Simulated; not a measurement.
## W2N (P-3m1), comparing deformations

Method: DFT PBEsol, scalar-relativistic, plane waves, PAW. Settings: plane waves to 420 eV, k-mesh 18×18×4 (Γ-centred), Gaussian smearing 0.15 eV. Spin–orbit coupling is left out, which can shift energies with elements as heavy as these. No spin polarisation. Energies are free energies at this smearing, counted from the undisturbed cell; pressure is positive in compression.

Zero of the scan (relaxed at this level; with this scan's settings it stands at 0.2 GPa; it needn't be the usual structure):

```
CELL_PARAMETERS angstrom
2.80246 0.00000 0.00000
-1.40123 2.42701 0.00000
0.00000 0.00000 17.45168
ATOMIC_POSITIONS crystal
W 0.00000 0.00000 0.07593
W 0.00000 0.00000 0.92407
W 0.33333 0.66667 0.26252
W 0.66667 0.33333 0.73748
W 0.33333 0.66667 0.41761
W 0.66667 0.33333 0.58239
N 0.00000 0.00000 0.50000
N 0.33333 0.66667 0.15068
N 0.66667 0.33333 0.84932
```

The cell is strained by ε times a Voigt pattern (xx, yy, zz, yz, xz, xy; engineering shear) with fractional coordinates fixed. τ = (1/V0) dE/dε comes from the stress tensor. Of each scan, only the three points used here are listed.

```
            pattern        ε  τ (GPa)
 (1, 1, 0, 0, 0, 0)  -0.0250   -39.15
 (1, 1, 0, 0, 0, 0)   0.0000    -0.31
 (1, 1, 0, 0, 0, 0)   0.0250    30.02
 (0, 0, 1, 0, 0, 0)  -0.0250   -18.20
 (0, 0, 1, 0, 0, 0)   0.0000    -0.41
 (0, 0, 1, 0, 0, 0)   0.0250    14.70
(1, -1, 0, 0, 0, 0)  -0.0200    -6.76
(1, -1, 0, 0, 0, 0)   0.0000     0.00
(1, -1, 0, 0, 0, 0)   0.0100     3.26
```

Question: Which constants do the scans give, and which deformation costs least for the same size of strain tensor?

Answer: The slope dτ/dε at zero (parabola through three points) is pᵀCp: (1, 1, 0, 0, 0, 0) gives C11 + C22 + 2 C12 = 1383 GPa; (0, 0, 1, 0, 0, 0) gives C33 = 658 GPa; (1, -1, 0, 0, 0, 0) gives C11 + C22 − 2 C12 = 330 GPa. The size of the strain tensor, ε:ε, is ε² times 2.0, 1.0, 2.0. Per unit of it the stiffnesses are 692, 658, 165 GPa, so (1, -1, 0, 0, 0, 0) is the softest of these: at ε:ε = (1 %)² the quadratic term costs 0.68 meV/atom against 2.85 for the stiffest. These are clamped-ion values.

Forces appear on the atoms along this scan, and letting them relax would lower the energy and soften the response. In a metal these slopes depend on the k mesh and the smearing.

Run times: 19 of the runs behind this (PBEsol single point; inputs of 9 atoms) took 16 to 41 s of wall time each (median 33 s), on 2 threads of Intel Xeon 6975P-C (Granite Rapids) or Intel Xeon Platinum 8375C (Ice Lake). Launch command: `dft run input.yaml --threads 2 --pin off --max-ram 5120MiB --backend cpu --events-out ev --progress --plain --runs-dir out`. The hosts were shared, so the times are rough. The program was a development build.
